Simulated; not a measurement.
# MnPt3 (Pm-3m): notebook

One crystal, MnPt3, is run at these levels: PBEsol; tasks: single point.

Program: an electronic-structure code. These are calculated values, not measurements. Logs are shortened: lines on timing, memory, paths and dates and some standing lists are left out, and cuts for length are marked.

## 1. Starting point

Symmetry: Pm-3m, No. 221, cubic system. The conventional cell has a = 3.900 Å, b = 3.900 Å, c = 3.900 Å, α = 90.00°, β = 90.00°, γ = 90.00°. Around Pt (site symmetry 4/mmm) lie 8 Pt at 2.76 Å and 4 Mn at 2.76 Å. Mn (site symmetry m-3m) has 12 Pt at 2.76 Å as nearest neighbours.

## 2. Single point, PBEsol, collinear spin, program default start

File input.yaml:

```yaml
crystal:
  lattice:
    - [3.9, 0.0, 0.0]
    - [0.0, 3.9, 0.0]
    - [0.0, 0.0, 3.9]
  atoms:
    - { symbol: Pt, position: [0.5, 0.5, 0.0] }
    - { symbol: Pt, position: [0.5, 0.0, 0.5] }
    - { symbol: Pt, position: [0.0, 0.5, 0.5] }
    - { symbol: Mn, position: [0.0, 0.0, 0.0] }
hamiltonian:
  xc: pbesol
  pseudopotentials: { kind: paw }
magnetization:
  spin_polarized: true
  initial_magnetization: 0.0
  spin_locking: { lock_magnetization: hard }
kpoints:
  mp_grid: { grid: [6, 6, 6] }
scf:
  occupations: { method: fermi_dirac, width: 0.05 }
  lower_state_search: "off"
output:
  forces: true
  stress: true
  eigenvalues: true
```

Potentials or basis: built-in PAW.

The run is started by

```bash
dft run input.yaml --threads 2 --pin off --max-ram 5632MiB --backend cpu --events-out ev --progress --plain --runs-dir out
```

The program printed:

```text
Warning: output.stress: scf.convergence.dr2_threshold = 1e-7 eV (the SCF's general default) is looser than the 4e-10 eV advised for a printed stress (1e-10 eV for each atom of the cell: 4). What an SCF threshold leaves in a stress goes as its square root, and in the free energy as the threshold itself, and one threshold admits the most on a small cell: of the crystals measured, under no hybrid functional and no lock of the moments, on runs that ended without the residual-converged pass, on stresses that held no estimate of that error, the worst erred by over 100 MPa in a component at 1e-7 eV an atom and by under 5 at 1e-10. Set scf.convergence.dr2_threshold to 4e-10 eV or tighter. The threshold is an SCF's pass mark: one that does not reach it within its budget of iterations ends unconverged, or closes short of it on a stop that the run arms, and scf.convergence.dr2_threshold's page says what that costs each kind of run
Warning: RAYON_NUM_THREADS=2 ignored (pool sized by the plan → 2); use --threads N
Engine: dft, x86_64-unknown-linux-gnu
Pseudopotentials: kind: paw
Pseudopotential: Pt, paw, valence charge 18, recommended cutoff 420 eV (normal), Pt.paw
Pseudopotential: Mn, paw, valence charge 15, recommended cutoff 420 eV (normal), Mn.paw
Functional definition: PBEsol
  exchange = pbesol_x
  correlation = pbesol_c
Crystal: 4 atoms, lattice volume = 59.319 Å³
Basis set: ecut = 420 eV, 1189 PW (Γ), exchange–correlation on 54×54×54 points (8 copies of the dense FFT grid, shifted against one another)
Bands: 42, of which v1, the nominal top of the filled ones, is band 35 counted from 1 (34 counted from 0)
Symmetry: 48 space group operations
Space group: Pm-3m (ITA 221), of the structure as read, at distance tolerance 3.9e-5 Å
k-points: 20 of 216
Non-local potential: Pt, projectors of the file, l = 0: 3, l = 1: 2, l = 2: 2, l = 3: 1
Non-local potential: Mn, projectors of the file, l = 0: 3, l = 1: 2, l = 2: 3, l = 3: 1
PAW form: soft (Blöchl's): semilocal exchange-correlation on the pseudo side does not see the compensation charge
PAW frozen core: Pt, regenerated for the run's functional, and the local potential with it (the file was generated under x = pbe(κ = 0.804, μ = 0.2195149727645171), c = pbe(β = 0.06672455060314922))
PAW frozen core: Mn, regenerated for the run's functional, and the local potential with it (the file was generated under x = pbe(κ = 0.804, μ = 0.2195149727645171), c = pbe(β = 0.06672455060314922))
PAW one-centre angular grid: Pt, 590 points (default); XC on 64 Gauss nodes
PAW one-centre angular grid: Mn, 590 points (default); XC on 64 Gauss nodes
Initial density: superposition of atomic densities (chi_scale 0.1, normalization cell, long waves kept (reshape's long-wave potential 0.00 eV rms))
Initial wavefunctions: pseudopotential atomic-orbital guess
Functional: x = pbesol(κ = 0.804, μ = 0.12345679012345678), c = pbesol(β = 0.046)
SCF iter   1: F=—  HF=-41046.398743 eV  |F-HF|=—  |Δ(HF+E_count)|=         —  Δρ=2.80e-1 (↑2.80e-1 ↓2.80e-1)  dr2=2.60e2  dr2_m=0.00e0  M=0.000 μB ∫|m|=0.000 μB  β_m=0.30  ethr=3.10e-3  ⟨swp⟩=5.6  Hψ=2655  notcnv=0
preconditioner: auto → Kerker (q_TF=auto, 2.798 Å⁻¹)  [metal: Δε(μ)=0.017 eV  Ē_g=7.395 eV  σ=0.050 eV  W_gap=0.08  n_scr=26 (ndim 8)  ℏωp=29.3 eV  f_vac=0.000  D(μ)=5.78/eV (n_scr^D=80)]
spin=Collinear: Kerker preconditioning applied to the charge; magnetization (m = ρ↑ − ρ↓) channel mixes plain (no charge-response kernel on spin).
SCF iter   2: F=—  HF=-41027.236400 eV  |F-HF|=—  |Δ(HF+E_count)|=    1.92e1  Δρ=1.80e-1 (↑1.80e-1 ↓1.80e-1)  dr2=6.86e1  dr2_m=0.00e0  M=0.000 μB ∫|m|=0.000 μB  β_m=0.24  ethr=3.10e-3  ⟨swp⟩=4.0  Hψ=2121  notcnv=0  defer=19
SCF iter   3: F=—  HF=-41021.814486 eV  |F-HF|=—  |Δ(HF+E_count)|=    5.42e0  Δρ=5.10e-2 (↑5.10e-2 ↓5.10e-2)  dr2=1.20e1  dr2_m=0.00e0  M=0.000 μB ∫|m|=0.000 μB  β_m=0.54  ethr=3.10e-3  ⟨swp⟩=3.8  Hψ=1922  notcnv=0  defer=6
SCF iter   4: F=—  HF=-41020.627877 eV  |F-HF|=—  |Δ(HF+E_count)|=    1.19e0  Δρ=5.33e-2 (↑5.33e-2 ↓5.33e-2)  dr2=9.11e0  dr2_m=0.00e0  M=0.000 μB ∫|m|=0.000 μB  β_m=0.54  ethr=3.10e-3  ⟨swp⟩=4.0  Hψ=1897  notcnv=0  defer=10
SCF iter   5: F=—  HF=-41020.497479 eV  |F-HF|=—  |Δ(HF+E_count)|=   1.30e-1  Δρ=5.18e-2 (↑5.18e-2 ↓5.18e-2)  dr2=8.97e0  dr2_m=0.00e0  M=0.000 μB ∫|m|=0.000 μB  β_m=0.77  ethr=3.10e-3  ⟨swp⟩=2.1  Hψ=1097  notcnv=0  defer=8
SCF iter   6: F=—  HF=-41020.082393 eV  |F-HF|=—  |Δ(HF+E_count)|=   4.15e-1  Δρ=6.76e-3 (↑6.76e-3 ↓6.76e-3)  dr2=1.17e-1  dr2_m=0.00e0  M=0.000 μB ∫|m|=0.000 μB  β_m=0.89  ethr=3.10e-3  ⟨swp⟩=2.1  Hψ=950  notcnv=0  defer=8
SCF iter   7: F=—  HF=-41020.094555 eV  |F-HF|=—  |Δ(HF+E_count)|=   1.22e-2  Δρ=1.88e-2 (↑1.88e-2 ↓1.88e-2)  dr2=1.16e0  dr2_m=0.00e0  M=0.000 μB ∫|m|=0.000 μB  β_m=0.89  ethr=1.69e-4  ⟨swp⟩=2.2  Hψ=1769  notcnv=0  defer=10
SCF iter   8: F=—  HF=-41020.053746 eV  |F-HF|=—  |Δ(HF+E_count)|=   4.08e-2  Δρ=3.60e-3 (↑3.60e-3 ↓3.60e-3)  dr2=4.70e-2  dr2_m=0.00e0  M=0.000 μB ∫|m|=0.000 μB  β_m=0.94  ethr=1.69e-4  ⟨swp⟩=2.1  Hψ=992  notcnv=0  defer=10
SCF iter   9: F=—  HF=-41020.052671 eV  |F-HF|=—  |Δ(HF+E_count)|=   1.07e-3  Δρ=3.27e-3 (↑3.27e-3 ↓3.27e-3)  dr2=3.76e-2  dr2_m=0.00e0  M=0.000 μB ∫|m|=0.000 μB  β_m=0.97  ethr=6.82e-5  ⟨swp⟩=1.9  Hψ=946  notcnv=0  defer=10
SCF iter  10: F=—  HF=-41020.051409 eV  |F-HF|=—  |Δ(HF+E_count)|=   1.26e-3  Δρ=8.34e-4 (↑8.34e-4 ↓8.34e-4)  dr2=1.97e-3  dr2_m=0.00e0  M=0.000 μB ∫|m|=0.000 μB  β_m=0.99  ethr=5.45e-5  ⟨swp⟩=1.0  Hψ=830  notcnv=0  defer=10
SCF iter  11: F=—  HF=-41020.051331 eV  |F-HF|=—  |Δ(HF+E_count)|=   7.77e-5  Δρ=7.65e-5 (↑7.65e-5 ↓7.65e-5)  dr2=2.31e-5  dr2_m=0.00e0  M=0.000 μB ∫|m|=0.000 μB  β_m=0.94  ethr=2.85e-6  ⟨swp⟩=1.0  Hψ=849  notcnv=0  defer=10
SCF iter  12: F=—  HF=-41020.051315 eV  |F-HF|=—  |Δ(HF+E_count)|=   1.59e-5  Δρ=5.29e-5 (↑5.29e-5 ↓5.29e-5)  dr2=9.71e-6  dr2_m=0.00e0  M=0.000 μB ∫|m|=0.000 μB  β_m=0.78  ethr=3.35e-8  ⟨swp⟩=1.1  Hψ=852  notcnv=0  defer=10
SCF iter  13: F=—  HF=-41020.051315 eV  |F-HF|=—  |Δ(HF+E_count)|=   3.44e-7  Δρ=1.08e-5 (↑1.08e-5 ↓1.08e-5)  dr2=3.73e-7  dr2_m=0.00e0  M=0.000 μB ∫|m|=0.000 μB  β_m=0.77  ethr=1.41e-8  ⟨swp⟩=1.0  Hψ=830  notcnv=0  defer=10
SCF iter  14: F=-41020.051315 eV  HF=-41020.051315 eV  |F-HF|=1.48e-9  |Δ(HF+E_count)|=   1.16e-8  Δρ=7.52e-7 (↑7.52e-7 ↓7.52e-7)  dr2=1.66e-9  dr2_m=0.00e0  M=0.000 μB ∫|m|=0.000 μB  ethr=1.45e-10  ⟨swp⟩=5.2  Hψ=2509  notcnv=0
SCF 1 converged in 14 iterations: F = -41020.051315 eV  dr2 = 1.66e-9
SCF converged after 14 iterations
Stability checked in part: among states of this total moment the steps that led to this state did not find it unstable. No probe was made; neither looks for a lower state of another moment (fixed_total_moment; see scf.lower_state_search)
Magnetization: 0.0000 μB (34.5000 up, 34.5000 down)
Absolute magnetization: 0.0000 μB (∫|ρ↑−ρ↓|)
Spin contamination: 0.0000 ħ² per cell (⟨S²⟩ above its minimum at these occupations)
Per-site moments (μB) at R_I (Å): [(0.0, 1.1375580342338585), (0.0, 1.1375580342338585), (0.0, 1.1375580342338585), (0.0, 1.1375580342338585)]
Free energy (F): -41020.051315 eV
Harris-Foulkes:  -41020.051315 eV  (|F-HF|=1.48e-9)
Internal energy: -41019.976949 eV  (E = F + TS)
E sigma→0 (E₀):  -41020.014132 eV
Entropy (-TS):   -0.074366 eV (-18.591 meV/atom)
Fermi energy:    21.339642 (↑ 21.339642, ↓ 21.339642) eV
--- Per-component energies (eV) ---
  E_band       = -647.711295
  E_kinetic    = 2213.743098
  E_local      = -6250.934964  (includes V_loc(G=0)·N_el)
  E_nonlocal   = 848.898399
  E_hartree    = 2380.326498
  E_xc         = -893.040495
  E_vxc        = -1051.199878  (∫ρ·V_xc dr)
  E_paw        = -29217.445968  (= ΣΔE_a)
  E_vpaw       = -1168.871239  (= ΣTr[D̂ρ^β])
  E_aug_tail   = 0.000524  (compensation charges beyond the density's cutoff)
  E_ewald      = -10102.554636
  E_core_change = 1.030594  (= ΣΔE_core)
  E_smearing   = -0.074366  (= −TS)
  E_closure    = -0.000000  (closes the sum)
  Σ components = -41020.051315   (vs F -41020.051315, Δ=0.00e0)
--- Forces (eV/Å), atoms counted from 1 ---
  atom   1  Pt    -0.00000000    -0.00000000     0.00000000
  atom   2  Pt     0.00000000    -0.00000000     0.00000000
  atom   3  Pt     0.00000000    -0.00000000    -0.00000000
  atom   4  Mn    -0.00000000     0.00000000     0.00000000
  max |Σ_I F_I| component: 1.21e-28 eV/Å
--- Stress (GPa, compression-positive) ---
      -15.267325       0.000000       0.000000
        0.000000     -15.267325       0.000000
        0.000000      -0.000000     -15.267325
  P = ⅓ Tr σ = -15.2673 GPa (-152.673 kbar)
--- Band table (eV; the first three rows and the last of 40) ---
  k-point 0 ↑: bands = ["-77.4638", "-77.4280", "-77.4280", "-57.6351", "-31.7893", "-31.7893", "-31.7893", "-31.5668", "-31.5668", "-31.5668", "-31.4529", "-31.4529", "-31.4529", "-26.5092", "-26.5092", "-26.5092", "11.4704", "14.2096", "15.0393", "15.0393", "15.1069", "15.1069", "15.1069", "18.2010", "18.2010", "18.2010", "20.0048", "20.0048", "21.2703", "21.7318", "21.7318", "21.7318", "21.8597", "21.8597", "22.2193", "22.2193", "22.2193", "23.0758", "23.0758", "23.0758", "29.6894", "29.6894"]
  k-point 1 ↑: bands = ["-77.4617", "-77.4301", "-77.4280", "-57.6351", "-31.7767", "-31.7767", "-31.7677", "-31.5705", "-31.5705", "-31.5677", "-31.4764", "-31.4619", "-31.4619", "-26.5108", "-26.5097", "-26.5097", "11.8271", "14.4368", "15.1215", "15.2270", "15.3183", "15.3183", "15.3329", "18.0044", "18.2810", "18.2810", "19.7076", "20.0608", "20.4120", "20.4120", "20.9391", "21.4373", "21.7327", "21.7451", "21.7503", "21.7503", "21.7936", "22.2194", "24.7631", "24.7631", "29.4314", "30.0254"]
  k-point 2 ↑: bands = ["-77.4562", "-77.4355", "-77.4280", "-57.6351", "-31.7470", "-31.7470", "-31.7081", "-31.5827", "-31.5827", "-31.5694", "-31.5398", "-31.4796", "-31.4796", "-26.5139", "-26.5107", "-26.5107", "12.7987", "14.9340", "15.2460", "15.5280", "15.9301", "15.9301", "16.0968", "17.5550", "18.1802", "18.1802", "18.9324", "19.1452", "19.1452", "19.3362", "19.9130", "20.3138", "21.0605", "21.0605", "21.2247", "21.5297", "21.7344", "22.2197", "27.0030", "27.0030", "28.9463", "29.4972"]
  k-point 19 ↓: bands = ["-77.4398", "-77.4398", "-77.4398", "-57.6349", "-31.9121", "-31.7402", "-31.7402", "-31.7402", "-31.4835", "-31.4835", "-31.4511", "-31.4511", "-31.4511", "-26.5097", "-26.5097", "-26.5097", "14.4090", "14.4090", "14.4090", "14.5662", "17.3092", "17.3092", "17.3092", "18.1300", "18.1300", "18.1300", "18.7787", "18.7787", "20.7161", "20.8212", "20.8212", "20.8212", "21.2824", "21.2824", "21.2824", "21.8452", "21.8452", "21.8452", "21.9160", "21.9160", "26.6722", "26.6722"]
```

Wall time 4.4 s (2 threads of Intel Xeon at 2.50GHz (Skylake/Cascade Lake), shared host); peak memory 0.4 GiB.

What came out:

```yaml
Free_energy: -41020.0513 eV
Pressure: -15.3 GPa
Net_moment: 0.00 μB per cell
Absolute_moment: 0.00 μB per cell
```

Caveat: the total moment is fixed, so each spin has its own Fermi level; the PAW data sets come from PBE, with cores solved anew for the run's functional, which leaves a small shift of forces and pressure; the thresholds are loose for stress.

## 3. Single point, PBEsol, collinear spin, ferromagnetic start

Edit input.yaml of step 2 so:

```diff
@@ -9,3 +9,3 @@
     - { symbol: Pt, position: [0.0, 0.5, 0.5] }
-    - { symbol: Mn, position: [0.0, 0.0, 0.0] }
+    - { symbol: Mn, position: [0.0, 0.0, 0.0], spin: 1.0 }
 hamiltonian:
@@ -15,3 +15,3 @@
   spin_polarized: true
-  initial_magnetization: 0.0
+  initial_magnetization: 1.0
   spin_locking: { lock_magnetization: hard }
```

Potentials or basis: built-in PAW.

The run is started by

```bash
dft run input.yaml --threads 2 --pin off --max-ram 5632MiB --backend cpu --events-out ev --progress --plain --runs-dir out
```

It took 10 s on 2 threads of Intel Xeon at 2.50GHz (Skylake/Cascade Lake), shared host; peak memory 0.41 GiB.

It converged, with:

```
Free energy     : -41020.3325 eV
Pressure        : -11.3 GPa
Net moment      : 1.00 μB per cell
Absolute moment : 2.88 μB per cell
Site moments    : Pt -0.29; Mn +1.88 μB
```

Caveat: the total moment is fixed, so each spin has its own Fermi level; the PAW data sets come from PBE, with cores solved anew for the run's functional, which leaves a small shift of forces and pressure; the thresholds are loose for stress.

## 4. Single point, PBEsol, collinear spin, ferromagnetic start

Edit input.yaml of step 3 so:

```diff
@@ -9,3 +9,3 @@
     - { symbol: Pt, position: [0.0, 0.5, 0.5] }
-    - { symbol: Mn, position: [0.0, 0.0, 0.0], spin: 1.0 }
+    - { symbol: Mn, position: [0.0, 0.0, 0.0], spin: 2.0 }
 hamiltonian:
@@ -15,3 +15,3 @@
   spin_polarized: true
-  initial_magnetization: 1.0
+  initial_magnetization: 2.0
   spin_locking: { lock_magnetization: hard }
```

Potentials or basis: built-in PAW.

The run is started by

```bash
dft run input.yaml --threads 2 --pin off --max-ram 5632MiB --backend cpu --events-out ev --progress --plain --runs-dir out
```

The program printed:

```text
Warning: output.stress: scf.convergence.dr2_threshold = 1e-7 eV (the SCF's general default) is looser than the 4e-10 eV advised for a printed stress (1e-10 eV for each atom of the cell: 4). What an SCF threshold leaves in a stress goes as its square root, and in the free energy as the threshold itself, and one threshold admits the most on a small cell: of the crystals measured, under no hybrid functional and no lock of the moments, on runs that ended without the residual-converged pass, on stresses that held no estimate of that error, the worst erred by over 100 MPa in a component at 1e-7 eV an atom and by under 5 at 1e-10. Set scf.convergence.dr2_threshold to 4e-10 eV or tighter. The threshold is an SCF's pass mark: one that does not reach it within its budget of iterations ends unconverged, or closes short of it on a stop that the run arms, and scf.convergence.dr2_threshold's page says what that costs each kind of run
Warning: RAYON_NUM_THREADS=2 ignored (pool sized by the plan → 2); use --threads N
[... 5 set-up lines as earlier in the session ...]
[... 73 lines left out ...]
  max |Σ_I F_I| component: 1.28e-28 eV/Å
--- Stress (GPa, compression-positive) ---
       -8.165993       0.000000       0.000000
        0.000000      -8.165993       0.000000
        0.000000       0.000000      -8.165993
  P = ⅓ Tr σ = -8.1660 GPa (-81.660 kbar)
--- Band table (eV; the first three rows and the last of 40) ---
  k-point 0 ↑: bands = ["-77.2379", "-77.2020", "-77.2020", "-59.0827", "-31.5555", "-31.5555", "-31.5555", "-31.3440", "-31.3440", "-31.3440", "-31.2172", "-31.2172", "-31.2172", "-27.9393", "-27.9393", "-27.9393", "11.4934", "14.3129", "14.9694", "14.9694", "15.2159", "15.2159", "15.2159", "18.1029", "18.1029", "18.1029", "19.8243", "19.8243", "21.0263", "21.0263", "21.3861", "21.3861", "21.3861", "21.4589", "21.9862", "21.9862", "21.9862", "23.0387", "23.0387", "23.0387", "29.6935", "29.6935", "31.5276"]
  k-point 1 ↑: bands = ["-77.2357", "-77.2041", "-77.2020", "-59.0827", "-31.5426", "-31.5426", "-31.5336", "-31.3477", "-31.3477", "-31.3449", "-31.2406", "-31.2263", "-31.2263", "-27.9411", "-27.9399", "-27.9399", "11.8510", "14.5391", "15.0674", "15.2539", "15.3461", "15.4268", "15.4268", "17.8982", "18.2367", "18.2367", "19.6032", "19.9029", "20.2825", "20.2825", "20.7090", "20.8566", "21.1739", "21.2821", "21.2821", "21.3848", "21.5791", "21.9871", "24.6897", "24.6897", "29.4814", "29.8307", "32.2787"]
  k-point 2 ↑: bands = ["-77.2303", "-77.2095", "-77.2019", "-59.0827", "-31.5118", "-31.5118", "-31.4736", "-31.3602", "-31.3602", "-31.3466", "-31.3038", "-31.2444", "-31.2444", "-27.9446", "-27.9412", "-27.9412", "12.8330", "14.9641", "15.2824", "15.6873", "15.9823", "16.0413", "16.0413", "17.4125", "18.3484", "18.3484", "18.9703", "18.9703", "18.9899", "19.4117", "20.0396", "20.0604", "20.1255", "20.4311", "20.4311", "20.8064", "21.3825", "21.9889", "26.9226", "26.9226", "29.0624", "29.1972", "31.1018"]
  k-point 19 ↓: bands = ["-77.3551", "-77.3551", "-77.3551", "-55.9910", "-31.8578", "-31.6773", "-31.6773", "-31.6773", "-31.4283", "-31.4283", "-31.3871", "-31.3871", "-31.3871", "-24.9099", "-24.9099", "-24.9099", "14.4479", "14.4479", "14.4479", "14.6406", "17.3029", "17.3029", "17.3029", "18.3260", "18.3260", "18.3260", "19.0576", "19.0576", "20.7783", "20.8696", "20.8696", "20.8696", "21.2878", "21.2878", "21.2878", "22.7514", "22.7514", "22.7514", "23.2619", "23.2619", "26.9244", "26.9244", "26.9244"]
```

It took 8.2 s on 2 threads of Intel Xeon at 2.50GHz (Skylake/Cascade Lake), shared host; peak memory 0.41 GiB.

Results:

```
Free energy     : -41020.7456 eV
Pressure        : -8.2 GPa
Net moment      : 2.00 μB per cell
Absolute moment : 3.89 μB per cell
Site moments    : Pt -0.28; Mn +2.87 μB
```

Caveat: the total moment is fixed, so each spin has its own Fermi level; the PAW data sets come from PBE, with cores solved anew for the run's functional, which leaves a small shift of forces and pressure; the thresholds are loose for stress.

[end of part 1 of 2]
